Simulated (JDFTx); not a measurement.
ZrB:

```xyz
2
Lattice="0.0000 2.3250 2.3250 2.3250 0.0000 2.3250 2.3250 2.3250 0.0000" Properties=species:S:1:pos:R:3 pbc="T T T"
Zr    0.0000    0.0000    0.0000
B     2.3250    2.3250    2.3250
```

* Program: JDFTx 1.7.0 (patched build)
* Task: single point
* Functional: PBE
* Potentials or basis: PseudoDojo-SR-PBE-0.5-standard
* Cutoff: 1034 eV
* Density cutoff: 4136 eV
* k mesh: 10 × 10 × 10
* Occupations: fermi-dirac, width 0.05 eV
* Spin: no spin polarisation

On this cell: pressure 34.6 GPa; largest force zero by symmetry; band gap on the k mesh none (metal or under the smearing width).

The same run follows on a disturbed copy (atoms moved at random, drawn with an rms of 0.05 Å):

```
CELL_PARAMETERS angstrom
0.00000 2.32500 2.32500
2.32500 0.00000 2.32500
2.32500 2.32500 0.00000
ATOMIC_POSITIONS crystal
Zr 0.99841 0.00989 0.00417
B 0.50243 0.49132 0.51522
```

**Question.** What changes?

**Answer.** The energy (extrapolated to zero smearing) moves by +6.4 meV/atom; pressure 34.8 GPa; largest force 0.503 eV/Å; band gap on the k mesh none (metal or under the smearing width).

Forces in eV/Å, atoms in the order of the input:
```
Zr  -0.170  0.341 -0.329
B    0.170 -0.341  0.329
```

Stress tensor (GPa, compression positive):
```
34.60  0.07 -0.07
 0.07 34.86  0.14
-0.07  0.14 34.83
```

Caveats: the pressure on the cell as given is tens of GPa (some runs); forces may be off by hundredths of an eV/Å (some runs).

Time and hardware: of two timed runs behind this (PBE single point; inputs of 2 atoms), the shorter took 35 s of wall time and the longer 5.9 min, on one thread of Intel Xeon Platinum 8488C (Sapphire Rapids). Launch command: `jdftx -c 1 -i ZrB.in -o ZrB.out`. The hosts were shared, so the times are rough.
